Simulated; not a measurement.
Crystal: Sr2CuO3.

```xyz
6
Lattice="-1.7425 1.9560 6.3440 1.7425 -1.9560 6.3440 1.7425 1.9560 -6.3440" Properties=species:S:1:pos:R:3 pbc="T T T"
Sr    0.0000    1.9560    4.4713
Sr    1.7425    0.0000    1.8727
Cu    0.0000    1.9560    0.0000
O     0.0000    0.0000    0.0000
O     0.0000    1.9560    1.9540
O     1.7425    0.0000    4.3900
```

```yaml
Program: an electronic-structure code
Task: single point
Functional: PBEsol
Potentials_or_basis: built-in PAW
Cutoff: "420 eV (not typed: the program's choice for these potentials)"
k_mesh: 10 × 10 × 10
Occupations: fermi-dirac, width 0.05 eV
Spin: no spin polarisation
```

On this cell: pressure -2.1 GPa; largest force 0.165 eV/Å; band gap on the k mesh none (metal or under the smearing width).

The same run follows on a disturbed copy (atoms moved at random, drawn with an rms of 0.05 Å):

```
CELL_PARAMETERS angstrom
-1.74250 1.95600 6.34400
1.74250 -1.95600 6.34400
1.74250 1.95600 -6.34400
ATOMIC_POSITIONS crystal
Sr 0.84849 0.34649 0.48860
Sr 0.15643 0.65186 0.51372
Cu 0.48969 0.99675 0.49257
O 0.00292 0.01260 0.01093
O 0.65332 0.15094 0.49672
O 0.34146 0.84989 0.50139
```

Problem. What does the disturbed cell give?

Solution. The energy (extrapolated to zero smearing) moves by +5.7 meV/atom; pressure -1.9 GPa; largest force 0.803 eV/Å; band gap on the k mesh none (metal or under the smearing width).

Forces in eV/Å, atoms in the order of the input:
```
Sr   0.168  0.048  0.005
Sr  -0.029 -0.215 -0.111
Cu   0.090  0.456  0.655
O   -0.173 -0.322 -0.373
O    0.020  0.019 -0.169
O   -0.075  0.013 -0.007
```

Stress tensor (GPa, compression positive):
```
-0.66  0.03 -0.07
 0.03 -1.46 -0.06
-0.07 -0.06 -3.60
```

Caveats: an odd number of electrons without spin polarisation forces a metal; a magnetic or distorted state may lie lower; the run has no spin polarisation; semilocal functionals often make such compounds metallic where correlation or magnetic order opens a gap, which also shifts bond lengths; the PAW data sets come from PBE, with cores solved anew for the run's functional, which leaves a small shift of forces and pressure.

Time and hardware: of two timed runs behind this (PBEsol single point; inputs of 6 atoms), the shorter took 16 s of wall time and the longer 81 s, on 2 threads of Intel Xeon Platinum 8375C (Ice Lake). Launch command: `dft run input.yaml --threads 2 --pin off --max-ram 5632MiB --backend cpu --events-out ev --progress --plain --runs-dir out`. The hosts were shared, and the program was a development build.
